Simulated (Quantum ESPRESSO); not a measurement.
# LiO: equation of state with r2SCAN

LiO:

```
CELL_PARAMETERS angstrom
2.67161 0.00000 0.00000
0.00000 2.67161 0.00000
0.00000 0.00000 2.13188
ATOMIC_POSITIONS crystal
O 0.50000 0.50000 0.50000
Li 0.00000 0.00000 0.00000
```

The cell comes from a database or a generator and needn't be the stable form of this composition.

```yaml
Program: Quantum ESPRESSO 7.5
Task: equation of state
Functional: r2SCAN
Potentials_or_basis: SG15 PBE 1.2
Cutoff: 1197 eV
Density_cutoff: 4789 eV
k_mesh: 8 × 8 × 9
Occupations: fermi-dirac, width 0.05 eV
Spin: no spin polarisation
Symmetry: off
Mixing_beta: 0.5
Most_SCF_iterations: 120
SCF_threshold: 1e-08 Ry
```

```yaml
Equilibrium_volume: 7.24 Å³/atom
Bulk_modulus_at_fixed_shape_and_positions: 110 GPa
Pressure_derivative_of_the_bulk_modulus: 4.3
```

Energy against volume, from the lowest point:
```
volume (Å³/atom)  energy (meV/atom)
           7.152               0.12
           7.304               0.00
           7.456               1.97
           7.608               5.80
           7.760              11.30
           7.912              18.30
           8.065              26.63
```

All runs of the series together: 4.6 min on 2 threads of Intel(R) Xeon(R) 6975P-C (Granite Rapids) (shared host).

Caveat: the potentials were made for another functional, which shifts forces and pressure; the cell was scaled at fixed shape and fractional positions, which overstates the stiffness of a crystal with free parameters, most of all of layers and chains.
